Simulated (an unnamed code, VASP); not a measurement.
**AlNi3, level by level in two programs**

```xyz
4
Lattice="3.5231 0.0000 0.0000 0.0000 3.5231 0.0000 0.0000 0.0000 3.5231" Properties=species:S:1:pos:R:3 pbc="T T T"
Ni    1.7615    1.7615    0.0000
Ni    1.7615    0.0000    1.7615
Ni    0.0000    1.7615    1.7615
Al    0.0000    0.0000    0.0000
```

The cell is a database's computed one.

Single points on this cell with VASP 6.6.1 and the unnamed code. Each row is one pair of runs. Alike in all rows: k mesh: 8 × 8 × 8; smearing: fermi-dirac, width 0.05 eV; the unnamed code's potentials, cutoff: unnamed-code PAW, 420 eV.

```csv
level,spin,"VASP's potentials, cutoff","gap on the k mesh at the Fermi level (eV), VASP","gap on the k mesh at the Fermi level (eV), the unnamed code","pressure (GPa), VASP","pressure (GPa), the unnamed code"
LDA,"collinear, typed start","VASP PAW LDA potentials, release 64 (Ni, Al), 520 eV",none,none,-7.2,-7.4
PBEsol,"collinear, typed start","VASP PAW PBE potentials, release 64 (Ni, Al), 520 eV",none,none,-0.6,-0.7
PBE,off,"VASP PAW PBE potentials, release 64 (Ni, Al), 520 eV",none,none,7.1,7.1
```

Pressure (GPa): the two programs differ by at most 0.24.

A gap of «none» marks a metal or a gap that the smearing closes.

Caveats: the PAW data sets were made with another functional, which shifts forces and pressure a little (VASP); the PAW data sets come from PBE, with cores solved anew for the run's functional, which leaves a small shift of forces and pressure (unnamed code).

Wall times: PBE single point in the unnamed code, 4.8 s on 2 threads. Between them, the runs used 1 to 2 threads of various AMD EPYC and Intel Xeon processors. The hosts were shared, so the times are rough. The unnamed code was a development build.
